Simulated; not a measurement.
# TiO₂: no result

System: TiO₂, a measured crystal structure (space group I4_1/amd); the cell holds 6 atoms. Source: COD entry 9009086; it may be a high-temperature, high-pressure or metastable form.

Theory: DFT, PBE, PAW, plane waves, scalar-relativistic.

```yaml
crystal:
  lattice:
    - [-1.8925, 1.8925, 4.757]
    - [1.8925, -1.8925, 4.757]
    - [1.8925, 1.8925, -4.757]
  atoms:
    - { symbol: Ti, position: [0.0, 0.0, 0.0], spin: 1.0 }
    - { symbol: Ti, position: [0.75, 0.25, 0.5], spin: 1.0 }
    - { symbol: O, position: [0.2066, 0.2066, 0.0] }
    - { symbol: O, position: [0.9566, 0.4566, 0.5] }
    - { symbol: O, position: [0.5434, 0.0434, 0.5] }
    - { symbol: O, position: [0.7934, 0.7934, 0.0] }
magnetization:
  spin_polarized: true
hamiltonian:
  xc: pbe
  pseudopotentials: { kind: paw }
basis:
  ecutwfc: 420
kpoints:
  mp_grid: { grid: [6, 6, 8] }
scf:
  occupations: { method: fermi_dirac, width: 0.1 }
  lower_state_search: "off"
  algorithm: density_mixing
  max_iter: 60
  mixing: { algorithm: anderson, ndim: 1, beta: 0.5, preconditioner: none }
output:
  forces: true
  stress: true
```

The starting density is a sum of atomic densities.

Gaps of semilocal functionals run low against measured ones. Only one magnetic start was run, with no search, so the state need not be the lowest.

The run was started with:
```sh
dft run input.yaml --threads 2 --pin off --max-ram 5120MiB --backend cpu --events-out ev --progress --plain --runs-dir out
```

It took 100 s on 2 threads of Arm Neoverse V2, with other jobs on the host, peak memory 0.48 GiB.

| iteration | Harris–Foulkes energy + 7278 (eV) | largest residual (eV) | M (μB) | absolute moment (μB) |
| --- | --- | --- | --- | --- |
| 1 | 0.3668 | 3.04e+00 | 0.00 | 0.44 |
| 2 | 0.3833 | 2.25e+00 | 0.00 | 0.38 |
| 3 | -0.3129 | 4.29e+00 | 0.00 | 0.17 |
| 4 | -1.1274 | 1.14e+01 | 0.00 | 0.21 |
| 5 | -4.4768 | 1.97e+01 | 0.00 | 0.06 |
| 6 | -6.8471 | 7.59e+01 | 0.03 | 0.20 |
| 9 | -117.7273 | 2.79e+02 | 0.00 | 0.01 |
| 12 | -23.2846 | 2.46e+02 | 0.00 | 0.02 |
| 17 | -100.7279 | 2.44e+02 | 0.00 | 0.00 |
| 22 | -23.2600 | 2.44e+02 | 0.00 | 0.00 |
| 28 | -23.2635 | 2.44e+02 | 0.00 | 0.00 |
| 33 | -100.6311 | 2.44e+02 | 0.00 | 0.00 |
| 39 | -100.5743 | 2.44e+02 | 0.00 | 0.00 |
| 44 | -23.2652 | 2.44e+02 | 0.00 | 0.00 |
| 49 | -100.6153 | 2.44e+02 | 0.00 | 0.00 |
| 55 | -100.6337 | 2.44e+02 | 0.00 | 0.00 |
| 56 | -23.2659 | 2.44e+02 | 0.00 | 0.00 |
| 57 | -100.6077 | 2.44e+02 | 0.00 | 0.00 |
| 58 | -23.2697 | 2.45e+02 | 0.00 | 0.00 |
| 59 | -100.7694 | 2.44e+02 | 0.00 | 0.00 |
| 60 | -23.2584 | 2.44e+02 | 0.00 | 0.00 |

The run ends with: did not converge after 60 iterations: dr2 = 2.44e2 (threshold 1.00e-7), under the density mixer `anderson` [...]

Question: What is going wrong, and which changes make it converge?

Answer: The run falls into a cycle of 2 steps and the residual stays around 2e+02 eV: the energy estimate swings by 78 eV, as each step overshoots and the next one undoes it. The setting at fault is “linear mixing, β 0.5, no preconditioner”: with the default settings (MSR1 mixing, preconditioner none) the same cell converges in 15 iterations, non-magnetic, a gap of 2.21 eV on the k-mesh. Simple mixing is stable only while β stays under 2 divided by the largest eigenvalue of the (preconditioned) dielectric matrix; here it overshoots. Changes that cure it: Kerker preconditioner added (37 iterations); mixing history raised to 8 (14 iterations); a switch to direct minimisation allowed after 20 iterations, with a limit of 100 (58 iterations). Makes the iteration stable but too slow for the limit: β lowered to 0.125 (not converged after 60 iterations).
